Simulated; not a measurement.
# Electrostatic potentials at the O nuclei in ZrO₂

Cell: a Materials Project structure (computed, not necessarily an observed phase), atoms as given.

Space group Pbca (No. 61); a = 5.0981, b = 10.0931, c = 5.2714 Å.

```csv
site,Wyckoff,site symmetry,x,y,z
Zr,8c,1,0.7531,0.3845,0.9659
O9,8c,1,0.6278,0.2899,0.6253
O17,8c,1,0.9975,0.4776,0.2612
```

One atom of each set is listed.

All values are calculated (DFT, r2SCAN, plane waves and PAW, scalar-relativistic, 500 eV cutoff, Γ-centred 5×3×4 k-points, Fermi–Dirac smearing 0.02 eV), not measured.

The potential at a nucleus is that of all electrons and the other nuclei. A higher potential binds the core electrons more strongly, so differences between sites of one element are the initial-state part of core-level shifts.

(1) Rank the O sites by the potential at the nucleus, lowest first, and give each against the lowest.
A. O17: 4 Zr at 2.16–2.23 Å
B. O9: 3 Zr at 2.05–2.19 Å

Results:

(1) B (0.00 V), A (0.38 V).

Cost: a run of the calculation behind this (24 atoms in its input) took 2.3 min on one thread of Arm Neoverse V1. Launch command: `dft run input.yaml --threads 1 --pin off --max-ram 2560MiB --backend cpu --events-out ev --progress --plain --runs-dir out`. The host was shared, and the program was a development build.
